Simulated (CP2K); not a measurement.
Runs of CP2K 2026.2 on MgO. It takes space group Fm-3m (No. 225, cubic). Conventional cell: a = 4.194 Å, b = 4.194 Å, c = 4.194 Å, α = 90.00°, β = 90.00°, γ = 90.00°. Mg (site symmetry m-3m) is surrounded by 6 O at 2.10 Å. Around O (site symmetry m-3m) lie 6 Mg at 2.10 Å. The cell is a database's computed one.

```csv
task,level,potentials or basis,smearing,EPS_DEFAULT,NGRIDS,cutoff of the non-local correlation (Ry),cutoff radius of the dispersion sum (A),points a segment of the path (NPOINTS),gap on the mesh (eV),pressure (GPa)
single point,PBE+rVV10,"POTENTIAL_UZH Mg GTH-PBE-q10, O GTH-PBE-q6; TZVP-MOLOPT-PBE-GTH basis",fermi-dirac 0.05 eV,1.0E-9,4,300,-,-,4.77,9.5
single point,PBE,"POTENTIAL_UZH Mg GTH-PBE-q10, O GTH-PBE-q6; TZVP-MOLOPT-PBE-GTH basis",gaussian 0.1 eV,1.0E-10,4,-,-,-,4.82,10.9
single point,PBE+D3(BJ)+ATM,"POTENTIAL_UZH Mg GTH-PBE-q10, O GTH-PBE-q6; TZVP-MOLOPT-PBE-GTH basis",fermi-dirac 0.05 eV,1.0E-9,4,-,20,-,4.82,(b)
band structure,r2SCAN,"POTENTIAL_UZH Mg GTH-SCAN-q10, O GTH-SCAN-q6; TZVP-MOLOPT-SCAN-GTH basis",fermi-dirac 0.1 eV,1.0E-9,4,-,-,6,5.75,4.7
band structure,TB-mBJ,"POTENTIAL_UZH Mg GTH-PBE-q10, O GTH-PBE-q6; TZVP-MOLOPT-PBE-GTH basis",fermi-dirac 0.05 eV,1.0E-9,4,-,-,8,5.42,-
single point,PBE,"GTH_POTENTIALS Mg GTH-PADE-q10, O GTH-PADE-q6; DZVP-MOLOPT-SR-GTH basis",fermi-dirac 0.05 eV,1.0E-9,4,-,-,-,4.89,8.7
band structure,LDA,"GTH_POTENTIALS Mg GTH-PADE-q10, O GTH-PADE-q6; TZVP-MOLOPT-PBE-GTH basis",fermi-dirac 0.1 eV,1.0E-9,5,-,-,6,4.73,0.3
band structure,LDA,"POTENTIAL_UZH Mg GTH-PBE-q10, O GTH-PBE-q6; TZVP-MOLOPT-PBE-GTH basis",fermi-dirac 0.05 eV,1.0E-9,4,-,-,6,(a),1.8
band structure,LDA,"GTH_POTENTIALS Mg GTH-PADE-q10, O GTH-PADE-q6; TZVP-MOLOPT-PBE-GTH basis",fermi-dirac 0.05 eV,1.0E-10,5,-,-,6,4.73,0.3
band structure,PBE,"POTENTIAL_UZH Mg GTH-PBE-q10, O GTH-PBE-q6; TZVP-MOLOPT-PBE-GTH basis",fermi-dirac 0.05 eV,1.0E-9,4,-,-,6,4.82,10.9
band structure,PBEsol,"POTENTIAL_UZH Mg GTH-PBE-q10, O GTH-PBE-q6; TZVP-MOLOPT-PBE-GTH basis",fermi-dirac 0.05 eV,1.0E-9,4,-,-,6,4.68,7.0
```

Alike in all rows: no spin polarisation; cell as given; k mesh 11 × 11 × 11.

Question: Fill in the values left out.

Answer: (a) 4.56; (b) 6.2.

Caveats: the basis of atomic orbitals isn't converged, which shifts pressures, moduli and gaps; an odd mesh through Γ misses points on the zone boundary, where band edges often lie (some runs); the potentials were made for another functional, which shifts forces and pressure (some runs); the run breaks the cell's symmetry a little (some runs); this is a model potential without an energy functional, so only levels have meaning (some runs).

Not every run made on this cell is shown here.

Run times: 11 timed runs behind this (inputs of 2 atoms) took 29 s to 3.2 min of wall time each (median 51 s), on 1 to 2 threads of Arm Neoverse V1 or Intel Xeon 6975P-C (Granite Rapids). Among them: LDA band structure (3 runs), 29 to 44 s each on 1 to 2 threads; PBEsol band structure, 51 s on one thread; PBE band structure, 52 s on one thread; PBE single point (2 runs), 41 to 67 s each on one thread; r2SCAN band structure, 76 s on one thread; TB-mBJ band structure, 3.2 min on one thread. Launch command of the longest: `OMP_NUM_THREADS=1 cp2k.psmp -i mgo_bands.inp -o mgo_bands.out`. Each time covers all that its run computed. The hosts were shared with other jobs.
